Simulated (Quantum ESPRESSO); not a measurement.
Crystal: NbC (Niobocarbide).

```
CELL_PARAMETERS angstrom
0.00000 2.23455 2.23455
2.23455 0.00000 2.23455
2.23455 2.23455 0.00000
ATOMIC_POSITIONS crystal
Nb 0.00000 0.00000 0.00000
C 0.50000 0.50000 0.50000
```

Program: Quantum ESPRESSO 7.5. Alike in all runs: cell as given; smearing fermi-dirac 0.05 eV. Hardware: 2 MPI ranks on Arm Neoverse V2, on a shared host.

Order these runs on this cell by their wall time, lowest first.
A. task band structure; level PBE; potentials or basis PseudoDojo 0.4 FR PBE standard; spin SOC, no magnetisation; k mesh 10 × 10 × 10; cutoff (eV) 1116; SCF threshold 4e-10 Ry; mesh quality not flagged
B. task single point; level PBE; potentials or basis SG15 PBE 1.2; spin off; k mesh 6 × 6 × 6; cutoff (eV) 1197; SCF threshold 4e-10 Ry; mesh quality coarse
C. task single point; level PBE0; potentials or basis SG15 PBE 1.2; spin off; k mesh 6 × 6 × 6; cutoff (eV) 1197; q mesh for exact exchange 6 × 6 × 6; cutoff for exact exchange 2394.6 eV; SCF threshold 1e-07 Ry; mesh quality coarse
D. task band structure; level PBE; potentials or basis PseudoDojo 0.4.1 SR PBE standard; spin off; k mesh 10 × 10 × 10; cutoff (eV) 1116; SCF threshold 4e-10 Ry; mesh quality not flagged

B (5.7 s), D (41 s), A (180 s), C (580 s).

Caveats: some runs use coarse meshes.
